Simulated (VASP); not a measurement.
This VASP 6.6.1 run on Sr2CuO3 needs a look.

INCAR

```
  PREC = Accurate
  ENCUT = 520
  EDIFF = 1E-6
  ISMEAR = -1
  SIGMA = 0.05
  LREAL = F
  LASPH = T
  NELM = 60
  ALGO = Fast
  ISIF = 2
  LWAVE = F
  LCHARG = T
  LMAXMIX = 4
  NELECT = 46.0
```

Contents of KPOINTS:

```
regular mesh
0
Gamma
  7 7 7
```

POSCAR

```
Sr2CuO3
1.0
   -1.7425000000      1.9560000000      6.3440000000
    1.7425000000     -1.9560000000      6.3440000000
    1.7425000000      1.9560000000     -6.3440000000
Sr Cu O
2 1 3
Direct
    0.8524000000      0.3524000000      0.5000000000
    0.1476000000      0.6476000000      0.5000000000
    0.5000000000      0.0000000000      0.5000000000
    0.0000000000      0.0000000000      0.0000000000
    0.6540000000      0.1540000000      0.5000000000
    0.3460000000      0.8460000000      0.5000000000
```

Potentials or basis: VASP PAW LDA potentials, release 64 (Sr_sv, Cu, O).

The run is started by

```sh
$ cat potpaw_LDA.64/Sr_sv/POTCAR potpaw_LDA.64/Cu/POTCAR potpaw_LDA.64/O/POTCAR > POTCAR
$ mpirun -np 1 vasp_std > vasp.out
```

OUTCAR:

```text
PREC = Accurate
   ENCUT = 520
   EDIFF = 1E-6
   ISMEAR = -1
   LREAL = F
   LASPH = T
   NELM = 60
   ISIF = 2
   NELECT = 46.0

 ion  position               nearest neighbor table
   1  0.852  0.352  0.500-   5 2.52   4 2.56   4 2.56   6 2.62   6 2.62   6 2.62   6 2.62   3 3.22
                             3 3.22   3 3.22   3 3.22   2 3.69   2 3.69   2 3.69   2 3.69   2 3.75
   2  0.148  0.648  0.500-   6 2.52   4 2.56   4 2.56   5 2.62   5 2.62   5 2.62   5 2.62   3 3.22
                             3 3.22   3 3.22   3 3.22   1 3.69   1 3.69   1 3.69   1 3.69   1 3.75
   3  0.500  0.000  0.500-   5 1.95   6 1.95   4 1.96   4 1.96   2 3.22   1 3.22   2 3.22   1 3.22
[... 207 lines left out ...]
  in kB       12.9028726   -189.7547033   -197.9873124      0.0000000      0.0000000      0.0000000
  external PRESSURE =    -124.9463810 kB  Pullay stress =       0.0000000 kB

 VOLUME and BASIS-vectors are now :
 -----------------------------------------------------------------------------
  energy-cutoff  :      520.00
  volume of cell :       86.49
      direct lattice vectors                 reciprocal lattice vectors
    -1.742500000  1.956000000  6.344000000     0.000000000  0.255623722  0.078814628
     1.742500000 -1.956000000  6.344000000     0.286944046  0.000000000  0.078814628
     1.742500000  1.956000000 -6.344000000     0.286944046  0.255623722  0.000000000

 POSITION                                       TOTAL-FORCE (eV/Angst)
 -----------------------------------------------------------------------------------
      0.00000      1.95600      4.47125        -0.000000     -0.000000     -0.330684
      1.74250     -0.00000      1.87275        -0.000000      0.000000      0.330684
      0.00000      1.95600      0.00000        -0.000000      0.000000      0.000000
      0.00000      0.00000      0.00000        -0.000000      0.000000     -0.000000
      0.00000      1.95600      1.95395         0.000000      0.000000     -2.757156
      1.74250      0.00000      4.39005        -0.000000     -0.000000      2.757156
 -----------------------------------------------------------------------------------
    total drift:                                0.000000      0.000000     -0.000000

  FREE ENERGIE OF THE ION-ELECTRON SYSTEM (eV)
  ---------------------------------------------------
  free  energy   TOTEN  =       -42.9798317109 eV

  energy  without entropy=      -42.8994201460  energy(sigma->0) =      -42.93962593
```

On the terminal:

```text
POSCAR found type information on POSCAR SrCuO
[... 31 lines left out ...]

 soft stop encountered!  aborting job ...
 deleting file STOPCAR
```

What happened, and what is wrong with the input?

The calculation hadn't finished when its time ran out. The input holds a flaw that was put in on purpose: wrong number of electrons (NELECT = 46).

Cost: of two timed runs behind this (inputs of 6 atoms; 1 unconverged or failed), the shorter lasted 5.4 min of wall time and the longer 71 min, on one MPI rank of Intel Xeon Platinum 8488C (Sapphire Rapids). The hosts were shared, so the times are rough.
